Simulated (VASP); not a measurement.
# ZrS (P4/nmm) in VASP: equation of state

How stiff is ZrS in PBE, and what volume does it want? The cell is scaled to several volumes.

Everything below comes from runs of VASP 6.6.1. Logs are shortened: lines on timing, memory, paths and dates and some standing lists are left out, and cuts for length are marked.

## 1. Starting point

Symmetry: P4/nmm, No. 129, tetragonal system. The conventional cell has a = 3.550 Å, b = 3.550 Å, c = 6.310 Å, α = 90.00°, β = 90.00°, γ = 90.00°. Around Zr (site symmetry 4mm) lie 4 S at 2.62 Å. S (site symmetry 4mm) has 4 Zr at 2.62 Å as nearest neighbours.

## 2. Equation of state, PBE, 18.69 Å³/atom (volume scaled by 0.94)

Input file INCAR:

```
ALGO = Normal
EDIFF = 1E-7
ENCUT = 520
GGA = PE
ISIF = 2
ISMEAR = -1
LASPH = T
LCHARG = F
LREAL = F
LWAVE = F
NBANDS = 26
NELM = 60
PREC = Accurate
SIGMA = 0.05
```

Input file KPOINTS:

```
k-points
0
Gamma
  8 8 4
```

Input file POSCAR:

```
ZrS
1.0
    3.4775306859      0.0000000000      0.0000000000
    0.0000000000      3.4775306859      0.0000000000
    0.0000000000      0.0000000000      6.1811883460
Zr S
2 2
Direct
    0.5000000000      0.0000000000      0.8100000000
    0.0000000000      0.5000000000      0.1900000000
    0.5000000000      0.0000000000      0.3100000000
    0.0000000000      0.5000000000      0.6900000000
```

Potentials or basis: VASP PAW PBE potentials, release 64 (Zr_sv, S).

The run is started by

```console
$ cat potpaw_PBE.64/Zr_sv/POTCAR potpaw_PBE.64/S/POTCAR > POTCAR
$ mpirun -np 1 vasp_std > vasp.out
```

OUTCAR:

```text
EDIFF = 1E-7
   ENCUT = 520
   GGA = PE
   ISIF = 2
   ISMEAR = -1
   LASPH = T
   LREAL = F
   NELM = 60
   PREC = Accurate

 ion  position               nearest neighbor table
   1  0.500  0.000  0.810-   4 2.57   4 2.57   4 2.57   4 2.57   3 3.09   3 3.09   2 3.40   2 3.40
                             2 3.40   2 3.40
   2  0.000  0.500  0.190-   3 2.57   3 2.57   3 2.57   3 2.57   4 3.09   4 3.09   1 3.40   1 3.40
                             1 3.40   1 3.40
   3  0.500  0.000  0.310-   2 2.57   2 2.57   2 2.57   2 2.57   1 3.09   1 3.09
   4  0.000  0.500  0.690-   1 2.57   1 2.57   1 2.57   1 2.57   2 3.09   2 3.09

  LATTYP: Found a simple tetragonal cell.
 ALAT       =     3.4775306859
 C/A-ratio  =     1.7774647888

  Lattice vectors:

 A1 = (   3.4775306859,   0.0000000000,   0.0000000000)
 A2 = (   0.0000000000,   3.4775306859,   0.0000000000)
 A3 = (   0.0000000000,   0.0000000000,   6.1811883460)

Analysis of symmetry for initial positions (statically):
=====================================================================
 Subroutine PRICEL returns:
 Original cell was already a primitive cell.

 Routine SETGRP: Setting up the symmetry group for a
 simple tetragonal supercell.

 Subroutine GETGRP returns: Found 16 space group operations
 (whereof  8 operations were pure point group operations)
 out of a pool of 16 trial point group operations.

The static configuration has the point symmetry D_2d.
 The point group associated with its full space group is D_4h.

Analysis of symmetry for dynamics (positions and initial velocities):
=====================================================================
 Subroutine PRICEL returns:
 Original cell was already a primitive cell.

 Routine SETGRP: Setting up the symmetry group for a
 simple tetragonal supercell.

 Subroutine GETGRP returns: Found 16 space group operations
 (whereof  8 operations were pure point group operations)
 out of a pool of 16 trial point group operations.

The dynamic configuration has the point symmetry D_2d.
 The point group associated with its full space group is D_4h.

 Subroutine INISYM returns: Found 16 space group operations
 (whereof  8 operations are pure point group operations),
 and found     1 'primitive' translations

----------------------------------------------------------------------------------------

                                     Primitive cell

  volume of cell :      74.7505

  direct lattice vectors                    reciprocal lattice vectors
     3.477530686  0.000000000  0.000000000     0.287560367  0.000000000  0.000000000
     0.000000000  3.477530686  0.000000000     0.000000000  0.287560367  0.000000000
     0.000000000  0.000000000  6.181188346     0.000000000  0.000000000  0.161781189

  length of vectors
     3.477530686  3.477530686  6.181188346     0.287560367  0.287560367  0.161781189

  position of ions in fractional coordinates (direct lattice)
     0.500000000  0.000000000  0.810000000
     0.000000000  0.500000000  0.190000000
     0.500000000  0.000000000  0.310000000
     0.000000000  0.500000000  0.690000000

  ion indices of the primitive-cell ions
   primitive index   ion index
                 1           1
                 2           2
                 3           3
                 4           4

----------------------------------------------------------------------------------------

 KPOINTS: k-points

Automatic generation of k-mesh.
 Grid dimensions read from file:
 generate k-points for:    8    8    4

 Generating k-lattice:

  Cartesian coordinates                     Fractional coordinates (reciprocal lattice)
     0.035945046  0.000000000  0.000000000     0.125000000  0.000000000  0.000000000
     0.000000000  0.035945046  0.000000000     0.000000000  0.125000000  0.000000000
     0.000000000  0.000000000  0.040445297     0.000000000  0.000000000  0.250000000

  Length of vectors
     0.035945046  0.035945046  0.040445297

  Shift w.r.t. Gamma in fractional coordinates (k-lattice)
     0.000000000  0.000000000  0.000000000

 Subroutine IBZKPT returns following result:
 ===========================================

 Found     45 irreducible k-points:

 Following reciprocal coordinates:
            Coordinates               Weight
  0.000000  0.000000  0.000000      1.000000
  0.125000  0.000000  0.000000      4.000000
  0.250000  0.000000  0.000000      4.000000
  0.375000  0.000000  0.000000      4.000000
  0.500000  0.000000  0.000000      2.000000
  0.125000  0.125000  0.000000      4.000000
[... 37 lines left out ...]
  0.500000  0.375000  0.500000      4.000000
  0.500000  0.500000  0.500000      1.000000
   k-points           NKPTS =     45   k-points in BZ     NKDIM =     45   number of bands    NBANDS=     26
   number of dos      NEDOS =    301   number of ions     NIONS =      4
   total plane-waves  NPLWV =  37632
   dimension x,y,z NGX =    28 NGY =   28 NGZ =   48
   dimension x,y,z NGXF=    56 NGYF=   56 NGZF=   96
   ions per type =               2   2
   NGX,Y,Z   is equivalent  to a cutoff of  13.39, 13.39, 12.91 a.u.
   NGXF,Y,Z  is equivalent  to a cutoff of  26.77, 26.77, 25.82 a.u.
 SYSTEM =  unknown system
   PREC   = accura    normal or accurate (medium, high low for compatibility)
   ISTART =      0    job   : 0-new  1-cont  2-samecut
   ICHARG =      2    charge: 1-file 2-atom 10-const
   ISPIN  =      1    spin polarized calculation?
   LNONCOLLINEAR =      F non collinear calculations
   LSORBIT =      F    spin-orbit coupling
   LASPH  =      T    aspherical Exc in radial PAW
   ENCUT  =  520.0 eV  38.22 Ry    6.18 a.u.   6.47  6.47 11.49*2*pi/ulx,y,z
   NELM   =     60;   NELMIN=  2; NELMDL= -5     # of ELM steps
   EDIFF  = 0.1E-06   stopping-criterion for ELM
   LREAL  =      F    real-space projection
   EDIFFG = 0.1E-05   stopping-criterion for IOM
   NSW    =      0    number of steps for IOM
   IBRION =     -1    ionic relax: 0-MD 1-quasi-New 2-CG
   NFREE  =      0    steps in history (QN), initial steepest desc. (CG)
   ISIF   =      2    stress and relaxation
   ISYM   =      2    0-nonsym 1-usesym 2-fastsym
   POTIM  = 0.5000    time-step for ionic-motion
   TEBEG  =    0.0;   TEEND  =   0.0 temperature during run
   PSTRESS=    0.0 pullay stress
   NELECT =      36.0000    total number of electrons
   NUPDOWN=      -1.0000    fix difference up-down
   EMIN   =  10.00;   EMAX   =-10.00  energy-range for DOS
   EFERMI =   0.00;   METHOD = LEGACY
   ISMEAR =    -1;   SIGMA  =   0.05  broadening in eV -4-tet -1-fermi 0-gaus
   EFERMI_NEDOS =   21; number of points for ismear=-14 and -15
   IALGO  =     38    algorithm
   IMIX   =      4    mixing-type and parameters
     AMIX     =   0.40;   BMIX     =  1.00
     AMIX_MAG =   1.60;   BMIX_MAG =  1.00
  volume/ion in A,a.u.               =      18.69       126.11
  Fermi-wavevector in a.u.,A,eV,Ry     =   1.283230  2.424952 22.404416  1.646678
  Thomas-Fermi vector in A             =   2.415495
   LORBIT       =      0    0 simple, 1 ext, 2 COOP (PROOUT), +10 PAW based schemes
   GGA     = PE    functional components
[... 5 lines left out ...]
 non-spin polarized calculation
  energy-cutoff  :      520.00
  volume of cell :       74.75
 maximum number of plane-waves:      2047
 NGX is ok and might be reduce to    28
   NGX = 13   NGY = 13   NGZ = 23

 number of electron      36.0000002 magnetization

 Free energy of the ion-electron system (eV)
  ---------------------------------------------------
  ext. energy  EPLUGINS =         0.00000000
  ---------------------------------------------------
  free energy    TOTEN  =       -30.91809155 eV

  energy without entropy =      -30.89958429  energy(sigma->0) =      -30.90883792

 E-fermi :   9.8580     XC(G=0): -11.1508

 val. band max:        9.8355011283   @ k =   0.2500   0.0000   0.2500
 cond. band min:       9.8590772535   @ k =   0.2500   0.0000   0.0000
 fundamental gap:      0.0235761252
 Fermi energy:         9.8579859287

 k-point     1 :       0.0000    0.0000    0.0000
  band No.  band energies     occupation
      1     -39.8233      2.00000
      2     -39.7775      2.00000
      3     -18.0097      2.00000
      4     -17.8245      2.00000
      5     -17.8245      2.00000
      6     -17.7511      2.00000
[... 18 lines left out ...]
     25      13.0559      0.00000
     26      13.3957      0.00000

 k-point     2 :       0.1250    0.0000    0.0000
  band No.  band energies     occupation
      1     -39.8186      2.00000
      2     -39.7763      2.00000
      3     -17.9995      2.00000
      4     -17.8904      2.00000
      5     -17.8150      2.00000
      6     -17.7641      2.00000
[... 18 lines left out ...]
     25      12.9032      0.00000
     26      13.3222      0.00000

 k-point     3 :       0.2500    0.0000    0.0000
  band No.  band energies     occupation
      1     -39.8067      2.00000
      2     -39.7742      2.00000
      3     -18.0097      2.00000
      4     -17.9969      2.00000
      5     -17.8561      2.00000
      6     -17.7901      2.00000
[... 18 lines left out ...]
     25      13.2505      0.00000
     26      13.4056      0.00000

 k-point     4 :       0.3750    0.0000    0.0000
  band No.  band energies     occupation
      1     -39.7922      2.00000
      2     -39.7746      2.00000
      3     -18.1100      2.00000
      4     -18.0779      2.00000
      5     -17.8518      2.00000
      6     -17.7592      2.00000
[... 18 lines left out ...]
     25      13.7413      0.00000
     26      13.8818      0.00000
[... 960 lines left out ...]
      1     -39.7884      2.00000
      2     -39.7728      2.00000
      3     -18.1057      2.00000
      4     -18.0793      2.00000
      5     -17.8273      2.00000
      6     -17.8176      2.00000
[... 18 lines left out ...]
     25      13.0425      0.00000
     26      14.0000      0.00000

 k-point    39 :       0.5000    0.1250    0.5000
  band No.  band energies     occupation
      1     -39.7777      2.00000
      2     -39.7777      2.00000
      3     -18.1350      2.00000
      4     -18.1350      2.00000
      5     -17.8010      2.00000
      6     -17.8010      2.00000
[... 18 lines left out ...]
     25      13.4471      0.00000
     26      13.4471      0.00000

 k-point    40 :       0.2500    0.2500    0.5000
  band No.  band energies     occupation
      1     -39.7918      2.00000
      2     -39.7698      2.00000
      3     -17.9954      2.00000
      4     -17.9719      2.00000
      5     -17.9585      2.00000
      6     -17.8348      2.00000
[... 18 lines left out ...]
     25      13.4786      0.00000
     26      13.6805      0.00000

 [... further k-points ...]

------------------------ aborting loop because EDIFF is reached ----------------------------------------

  FORCE on cell =-STRESS in cart. coord.  units (eV):
  Direction    XX          YY          ZZ          XY          YZ          ZX
  --------------------------------------------------------------------------------------
  -------------------------------------------------------------------------------------
  Total        1.8143232      1.8143232     -2.7643661      0.0000000      0.0000000      0.0000000
  in kB       38.8876147     38.8876147    -59.2505272      0.0000000      0.0000000      0.0000000
  external PRESSURE =       6.1749008 kB  Pullay stress =       0.0000000 kB

 VOLUME and BASIS-vectors are now :
 -----------------------------------------------------------------------------
  energy-cutoff  :      520.00
  volume of cell :       74.75
      direct lattice vectors                 reciprocal lattice vectors
     3.477530686  0.000000000  0.000000000     0.287560367  0.000000000  0.000000000
     0.000000000  3.477530686  0.000000000     0.000000000  0.287560367  0.000000000
     0.000000000  0.000000000  6.181188346     0.000000000  0.000000000  0.161781189

 POSITION                                       TOTAL-FORCE (eV/Angst)
 -----------------------------------------------------------------------------------
      1.73877      0.00000      5.00676         0.000000     -0.000000      0.777909
      0.00000      1.73877      1.17443         0.000000      0.000000     -0.777909
      1.73877      0.00000      1.91617         0.000000     -0.000000      0.435660
      0.00000      1.73877      4.26502        -0.000000     -0.000000     -0.435660
 -----------------------------------------------------------------------------------
    total drift:                                0.000000      0.000000      0.000000

  FREE ENERGIE OF THE ION-ELECTRON SYSTEM (eV)
  ---------------------------------------------------
  free  energy   TOTEN  =       -30.9180915511 eV

  energy  without entropy=      -30.8995842909  energy(sigma->0) =      -30.90883792
```

Wall time 68 s (1 thread of Intel Xeon Platinum 8488C (Sapphire Rapids), shared host); peak memory 0.22 GiB.

What came out:

```yaml
Free_energy: -30.9181 eV
Pressure: 0.6 GPa
Largest_force: 0.778 eV/Å
Band_gap_on_the_k_mesh: none (metal or under the smearing width)
```

[end of part 1 of 2]
